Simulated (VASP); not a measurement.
Here is a VASP 6.6.1 calculation.

File POSCAR:

```
Te2Au
1.0
    3.5973500000     -2.2073000000      0.0000000000
    3.5973500000      2.2073000000      0.0000000000
   -0.0033627500      0.0000000000      5.0702988800
Te Au
2 1
Direct
    0.6893500000      0.6893500000      0.2883300000
    0.3106500000      0.3106500000      0.7116700000
    0.0000000000      0.0000000000      0.0000000000
```

File INCAR.step1:

```
SYSTEM = Te2Au
PREC = Accurate
ENCUT = 520
EDIFF = 1E-6
ISMEAR = 0
SIGMA = 0.02
LREAL = .FALSE.
LASPH = .TRUE.
NELM = 80
ALGO = Normal
ISIF = 2
LWAVE = .FALSE.
LCHARG = .TRUE.
LMAXMIX = 4
GGA = PS
```

File KPOINTS.step1:

```
Automatic mesh
0
G
  8 8 6
  0 0 0
```

The input INCAR.step2:

```
SYSTEM = Te2Au
PREC = Accurate
ENCUT = 520
EDIFF = 1E-6
ISMEAR = 0
SIGMA = 0.05
LREAL = .FALSE.
LASPH = .TRUE.
NELM = 80
ALGO = Normal
ISIF = 2
LWAVE = .FALSE.
LCHARG = .FALSE.
LMAXMIX = 4
GGA = PS
ICHARG = 11
```

Contents of KPOINTS.step2:

```
path GYFLI,I1ZHF1,H1Y1XGN,MG
10
line-mode
reciprocal
 0.0000000000  0.0000000000  0.0000000000  G
 0.4999584535  0.4999584535 -0.9117073672  Y

 0.4999584535  0.4999584535 -0.9117073672  Y
 0.0861297659  0.0861297659 -1.3225605395  F

 0.0861297659  0.0861297659 -1.3225605395  F
 0.5000000000  0.5000000000 -0.5000000000  L

 0.5000000000  0.5000000000 -0.5000000000  L
 0.6559651952  0.3440348048 -0.5000000000  I

 0.3440348048 -0.3440348048  0.5000000000  I1
 0.0000000000  0.0000000000  0.5000000000  Z

 0.0000000000  0.0000000000  0.5000000000  Z
 0.9137871411  0.9137871411  0.4991458052  H

 0.9137871411  0.9137871411  0.4991458052  H
 0.9138702341  0.9138702341  0.3225605395  F1

 0.0862128589 -0.9137871411 -0.4991458052  H1
 0.5000415465 -0.4999584535 -0.0882926328  Y1

 0.5000415465 -0.4999584535 -0.0882926328  Y1
 0.5000000000 -0.5000000000  0.0000000000  X

 0.5000000000 -0.5000000000  0.0000000000  X
 0.0000000000  0.0000000000  0.0000000000  G

 0.0000000000  0.0000000000  0.0000000000  G
 0.5000000000  0.0000000000 -0.5000000000  N

 0.5000000000  0.0000000000  0.0000000000  M
 0.0000000000  0.0000000000  0.0000000000  G
```

Potentials or basis: VASP PAW PBE potentials, release 64 (Te, Au).

Command:

```console
$ cat potpaw_PBE.64/Te/POTCAR potpaw_PBE.64/Au/POTCAR > POTCAR
$ cp INCAR.step1 INCAR
$ cp KPOINTS.step1 KPOINTS
$ mpirun -np 1 vasp_std > vasp.out
$ cp INCAR.step2 INCAR
$ cp KPOINTS.step2 KPOINTS
$ mpirun -np 1 vasp_std > vasp.out
```

(1) Predict the band gap along the path.

## Answers

(1) none (metal or under the smearing width).

Caveat: spin-orbit coupling is left out, which moves the levels of the heavy elements.

Cost: the PBEsol band structure behind this (3 atoms in its input) took 1.9 min of wall time on one MPI rank of Intel Xeon Platinum 8559C (Emerald Rapids). The host was shared, so the time is rough.
